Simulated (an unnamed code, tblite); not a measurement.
SrBrF: GFN2-xTB, run from Python

These are simulated results from tblite 0.8.0, not measurements. The cell began as a database structure and was relaxed with r2SCAN in plane waves (unnamed code). It may be hypothetical. All runs are without spin polarisation.

It is tetragonal, P4/nmm (No. 129); conventional cell a = 4.218 Å, c = 7.407 Å, 21.96 Å³ an atom. Around Sr lie 4 F at 2.51 Å and 5 Br at 3.23–3.45 Å; around Br lie 5 Sr at 3.23–3.45 Å and 4 F at 3.34 Å; around F lie 4 Sr at 2.51 Å and 4 Br at 3.34 Å.

tblite solves periodic systems at the zone centre alone, so the script builds a cluster of 2×2×2 conventional cells (48 atoms), which folds in a coarse mesh of k points.

run.py reads:

```python
import json
from ase import Atoms
from ase.build import make_supercell
from ase.units import Bohr, GPa, Hartree
from tblite.interface import Calculator

atoms = Atoms(['Sr', 'Sr', 'Br', 'Br', 'F', 'F'],
              cell=[[4.21770459, 0.0, 0.0], [0.0, 4.21770459, 0.0], [0.0, 0.0, 7.40666986]],
              scaled_positions=[[0.0, 0.5, 0.816390089], [0.5, 0.0, 0.183609911], [0.5, 0.0, 0.650020712], [0.0, 0.5, 0.349979288], [0.5, 0.5, 0.0], [0.0, 0.0, 0.0]],
              pbc=True)
cluster = make_supercell(atoms, [[2, 0, 0], [0, 2, 0], [0, 0, 2]])
calc = Calculator('GFN2-xTB', cluster.numbers, cluster.positions / Bohr, lattice=cluster.cell[:] / Bohr, periodic=cluster.pbc)
calc.set('temperature', 0.02 / Hartree)
calc.set('max-iter', 150)
res = calc.singlepoint()
levels = res.get('orbital-energies') * Hartree
nv = round(res.get('orbital-occupations').sum() / 2)
cells = len(cluster) // len(atoms)
out = {'energy_per_cell': res.get('energy') * Hartree / cells, 'homo': levels[nv - 1], 'lumo': levels[nv],
       'stress': (-res.get('virial') * Hartree / cluster.get_volume() / GPa).tolist(), 'charges': res.get('charges')[:len(atoms)].tolist(), 'electrons': 2 * nv / cells}
json.dump(out, open('results.json', 'w'))
for key, value in out.items():
    print(key, value)
```

Command: `python run.py`.

The log:

```
------------------------------------------------------------
  cycle        total energy    energy error   density error
------------------------------------------------------------
      1     -145.5582308110  -1.4561359E+02   5.6834669E-01
      2     -150.7509820484  -5.1927512E+00   2.3181462E-01
      3     -151.3554557551  -6.0447371E-01   4.6987033E-01
      4     -151.9848494147  -6.2939366E-01   1.6451901E-01
      5     -151.7436204747   2.4122894E-01   1.8149406E-01
      6     -151.9204661584  -1.7684568E-01   9.6983619E-02
      7     -151.9745973659  -5.4131207E-02   5.9025950E-02
      8     -151.9900967967  -1.5499431E-02   3.6030793E-02
      9     -151.9943093057  -4.2125090E-03   2.8676447E-02
     10     -152.0004416420  -6.1323363E-03   4.3786407E-03
     11     -152.0009509510  -5.0930898E-04   2.6318652E-03
     12     -152.0009738637  -2.2912721E-05   1.0765124E-03
     13     -152.0009177423   5.6121453E-05   3.1855916E-03
     14     -152.0007996608   1.1808148E-04   4.7288755E-03
     15     -152.0009621046  -1.6244380E-04   1.9888830E-03
     16     -152.0009922642  -3.0159601E-05   5.4462849E-04
     17     -152.0009925724  -3.0821357E-07   4.7468347E-04
     18     -152.0009926308  -5.8362701E-08   4.6673755E-04
     19     -152.0009928062  -1.7546299E-07   3.9615375E-04
     20     -152.0009928947  -8.8521119E-08   3.8346565E-04
     21     -152.0009924914   4.0331025E-07   4.3490213E-04
     22     -152.0009939818  -1.4903637E-06   1.2591947E-04
     23     -152.0009941008  -1.1901631E-07   5.4979203E-05
     24     -152.0009941039  -3.0954368E-09   4.7860211E-05
     25     -152.0009941153  -1.1354615E-08   3.0978356E-05
     26     -152.0009941165  -1.2725252E-09   2.9785923E-05
     27     -152.0009941174  -8.5381657E-10   1.9526428E-05
------------------------------------------------------------

energy_per_cell -517.0197158769981
homo -12.966511034994385
lumo -8.866309045991288
stress [[-2.3550403015863317, -1.2525013086587627e-06, -1.9328376000401904e-06], [-1.2525013085782624e-06, -2.3550403015863104, 1.9328380602526627e-06], [-1.932837600003475e-06, 1.9328380602988615e-06, -3.2067928440878495]]
charges [0.5974201760387978, 0.5974518818257544, -0.26294307409132, -0.2629439673158826, -0.33449051199721613, -0.33449144610163817]
electrons 32.0
```

The cycle table is in hartree for the whole cluster, and the lines after it are in eV (the energy for one cell). The printed stress is in GPa and positive in compression, and the pressure is its mean diagonal.

GFN2-xTB gives a gap of 4.10 eV. On the same cell, plane-wave PBE (unnamed code, 6×6×4 k points and the special points) gives a gap of 5.17 eV and r2SCAN a gap of 5.85 eV; on shared hosts these took about 9 and 23 core-seconds on the 6-atom cell. Semilocal gaps usually lie below measured ones. xTB was fitted to molecules, so gaps, charges and pressures of solids can be far off, and the gap also depends on the size of the cluster.

The same script was run on cells scaled at fixed shape and fractional coordinates:

```tsv
volume (Å³/atom)	energy (meV/atom)	pressure (GPa, positive in compression)	gap (eV)
19.32	-25.7	-0.13	5.34
20.64	-17.8	-1.66	4.68
21.96	0.0	-2.64	4.10
23.28	24.6	-3.31	3.60
24.59	53.7	-3.75	3.18
```

The minimum lies beyond the smallest of these volumes.

xTB was fitted mostly to molecules, and a small cluster samples few k points, so gaps, pressures and kinks along a curve can be far from a solid's.

Spin-orbit coupling is left out.
